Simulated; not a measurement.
TiSe2:

```
Se Ti
1.0
     3.53600    0.00000    0.00000
    -1.76800    3.06227    0.00000
     0.00000    0.00000    6.00400
Se Ti
2 1
Direct
  0.66667 0.33333 0.74480
  0.33333 0.66667 0.25520
  0.00000 0.00000 0.00000
```

- Program: an electronic-structure code
- Task: relaxation of cell and atoms
- Functional: LDA
- Potentials or basis: built-in PAW
- Cutoff: 420 eV (not typed: the program's choice for these potentials)
- k mesh: 9 × 9 × 5
- Occupations: fermi-dirac, width 0.05 eV
- Spin: no spin polarisation
- Hubbard terms: Ti d U = 8 eV

At the start: volume 21.67 Å³/atom.

Problem. Where does the relaxation end?

Solution. It ends after 6 steps and the volume is 23.01 Å³/atom (+6.2 %); space group P-3m1 (No. 164, to 0.05 Å).

Step by step:
| step | energy change (eV) | largest force (eV/Å) | volume (Å³) |
| --- | --- | --- | --- |
| 1 | 0.0000 | 0.1396 | 65.01 |
| 2 | -0.0774 | 0.1661 | 71.45 |
| 3 | -0.0871 | 0.0183 | 69.64 |
| 4 | -0.0877 | 0.0106 | 69.15 |
| 5 | -0.0878 | 0.0010 | 69.03 |
| 6 | -0.0890 | 0.0012 | 69.03 |

Final structure:
```
CELL_PARAMETERS angstrom
3.68059 0.00000 0.00000
-1.84029 3.18748 0.00000
0.00000 0.00000 5.88368
ATOMIC_POSITIONS crystal
Se 0.66667 0.33333 0.74692
Se 0.33333 0.66667 0.25308
Ti 0.00000 0.00000 0.00000
```

Caveat: the plane-wave basis is chosen anew once the cell has moved, so the energies of steps on either side of that aren't comparable; the PAW data sets come from PBE, with cores solved anew for the run's functional, which leaves a small shift of forces and pressure.

Time and hardware: the LDA+U cell relaxation behind this (3 atoms in its input) took 21 s on 2 threads of Arm Neoverse V1, with a peak memory of 0.45 GiB. Command: `dft run input.yaml --threads 2 --pin off --max-ram 5120MiB --backend cpu --events-out ev --progress --plain --runs-dir out`. The host was shared with other jobs. The program was a development build.
